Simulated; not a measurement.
# A vibration from a frozen displacement in ZrPbO₃

Level of theory: DFT r2SCAN, scalar-relativistic, plane waves, PAW. Settings: plane waves to 500 eV, k-mesh 6×6×6 (Γ-centred), Gaussian smearing 0.05 eV. Spin–orbit coupling is left out, which matters for the heavy elements here. No spin polarisation. Energies are free energies at this smearing, counted from the undisturbed cell; pressure is positive in compression.

Reference structure (relaxed at this level; it needn't be the usual structure):

```
Zr Pb O
1.0
     4.15955    0.00000    0.00000
     0.00000    4.15955    0.00000
     0.00000    0.00000    4.15955
Zr Pb O
1 1 3
Direct
  0.00000 0.00000 0.00000
  0.50000 0.50000 0.50000
  0.50000 0.00000 0.00000
  0.00000 0.00000 0.50000
  0.00000 0.50000 0.00000
```

Atom 2 (Pb) is moved by x along the Cartesian unit vector (0.577, 0.577, 0.577); the cell and all other atoms stay fixed. The cell's volume is 71.97 Å³; the moved atoms weigh 207.200 u together and the others 139.221 u. Some rows repeat others by symmetry and weren't run.

| x (Å) | ΔE (meV/cell) | total force on the moved atoms along the move (eV/Å) | pressure (GPa) |
| --- | --- | --- | --- |
| -0.4500 | -1.55 | 0.3365 | 2.7357 |
| -0.4050 | -13.15 | 0.1855 | 2.1730 |
| -0.3600 | -18.81 | 0.0717 | 1.6864 |
| -0.3150 | -20.10 | -0.0094 | 1.2703 |
| -0.2700 | -18.40 | -0.0617 | 0.9200 |
| -0.2250 | -14.92 | -0.0894 | 0.6311 |
| -0.1800 | -10.68 | -0.0963 | 0.3999 |
| -0.1350 | -6.50 | -0.0869 | 0.2234 |
| -0.0900 | -3.05 | -0.0650 | 0.0990 |
| 0.0000 | 0.00 | 0.0000 | 0.0006 |
| 0.0900 | -3.05 | 0.0650 | 0.0990 |
| 0.1350 | -6.50 | 0.0869 | 0.2234 |
| 0.1800 | -10.68 | 0.0963 | 0.3999 |
| 0.2250 | -14.92 | 0.0894 | 0.6311 |
| 0.2700 | -18.40 | 0.0617 | 0.9200 |
| 0.3150 | -20.10 | 0.0094 | 1.2703 |
| 0.3600 | -18.81 | -0.0717 | 1.6864 |
| 0.4050 | -13.15 | -0.1855 | 2.1730 |
| 0.4500 | -1.55 | -0.3365 | 2.7357 |

Problem. What frequency belongs to this motion?

Solution. The force constant is k = −dF/dx = -0.722 eV/Å², from the parabola through x = -0.0900, 0 and 0.0900. In every cell the moved atoms swing against the rest, so the mass is μ = m₁m₂/(m₁ + m₂) = 83.270 u, and ν̃ = 521.5 cm⁻¹ × √(|k|/μ) = 49i cm⁻¹. Steps this long are already anharmonic: the energies of the same points give k = -0.752 eV/Å², so the harmonic k is uncertain by that gap or more. The pattern needn't be a normal mode: ν̃² is then a weighted mean of the squared nonzero frequencies at the zone centre of this cell, taken without macroscopic field, so it lies between the lowest and the highest of them, and at least one of them is imaginary.

Problem. Where does the displacement stop?

Solution. The energy turns up again: a parabola through the lowest point and its two neighbours puts the minimum at x ≈ -0.32 Å, 20 meV a cell below the start. A quartic well E = kx²/2 + bx⁴ through that position would be −kx₀²/4 = 18 meV deep. For scale, k_BT is 26 meV at 300 K, but cells are coupled, so the depth doesn't fix a transition temperature; relaxing the other atoms and the cell can only lower the minimum further below this start.

Cost: 10 runs of about 0.62 core-minutes in all, on AMD EPYC 9R45 (Zen 5) (shared hosts).